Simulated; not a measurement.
CuAu: the effect of functional

Crystal: CuAu.

```
CELL_PARAMETERS angstrom
1.41360 0.81614 4.16929
-1.41360 0.81614 4.16929
0.00000 -1.63228 4.16929
ATOMIC_POSITIONS crystal
Au 0.00000 0.00000 0.00000
Cu 0.50000 0.50000 0.50000
```

The cell comes from a database or a generator and needn't be the stable form of this composition.

The cell isn't the ideal one: volume scaled by 0.94.

Alike in all runs:

- Program: an electronic-structure code
- Task: single point
- Potentials or basis: all-electron LAPW, scalar-relativistic
- Cutoff: 287 eV (chosen from the basis error)
- Basis error allowed: 0.001 eV/atom
- k mesh: 11 × 11 × 11
- Occupations: fermi-dirac, width 0.05 eV
- Spin: no spin polarisation

Task: One run gave: pressure 4.6 GPa. Which functional did it use?
A. PBEsol
B. r2SCAN
C. LDA

Result: B.

```csv
functional,pressure (GPa)
LDA,-4.4
PBEsol,0.8
r2SCAN,4.6
```

Runs at the PBE level aren't shown here.

Time and hardware: 3 timed runs behind this (inputs of 2 atoms) took 63 to 79 s of wall time each, on one thread of Intel Xeon at 2.7 GHz. The hosts were shared with other jobs. The program was a development build.
